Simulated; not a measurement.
# An input for LaPt$_{2}$

We look at LaPt$_{2}$: a measured crystal structure (space group Fd-3m), with 6 atoms per cell. Source: COD entry 2310886, which need not be the ambient phase.

Method: DFT, PBE, PAW, plane waves, scalar-relativistic (development build ahead of 0.2.0).

```yaml
crystal:
  lattice:
    - [0.0, 3.887, 3.887]
    - [3.887, 0.0, 3.887]
    - [3.887, 3.887, 0.0]
  atoms:
    - { symbol: La, position: [0.5, 0.5, 0.5] }
    - { symbol: La, position: [0.75, 0.75, 0.75] }
    - { symbol: Pt, position: [0.125, 0.125, 0.125] }
    - { symbol: Pt, position: [0.625, 0.125, 0.125] }
    - { symbol: Pt, position: [0.125, 0.125, 0.625] }
    - { symbol: Pt, position: [0.125, 0.625, 0.125] }
hamiltonian:
  xc: pbe
  pseudopotentials: { kind: paw }
basis:
  ecutwfc: 420
kpoints:
  mp_grid: { grid: [6, 6, 6] }
scf:
  occupations: { method: fermi_dirac, width: 0.05 }
  lower_state_search: "off"
  n_extra_bands: 0
  max_iter: 100
output:
  forces: true
  stress: true
```

Command:
```sh
dft run input.yaml --threads 2 --pin off --max-ram 5120MiB --backend cpu --events-out ev --progress --plain --runs-dir out
```

Machine: 2 threads of Arm Neoverse V2 (shared host).

Question: Does the program run this input?

Answer: No, it refuses it: inconsistent input (scf.n_extra_bands, scf.occupations.method): n_bands = 47 leaves no empty band above the 47 bands per channel that the deck's 94 electrons occupy, and the occupations search for the Fermi level (a smearing at a finite width, or tetrahedra): a level found among occupied bands alone can fill a metal as an insulator [...]

Question: What has to change?

Answer: The setting at fault is “0 bands beyond the filled ones”: with Fermi–Dirac smearing of 0.05 eV and the automatic number of bands the same cell converges in 8 iterations, with no gap on the k-mesh. Changes that cure it: 12 bands beyond the filled ones (7 iterations).
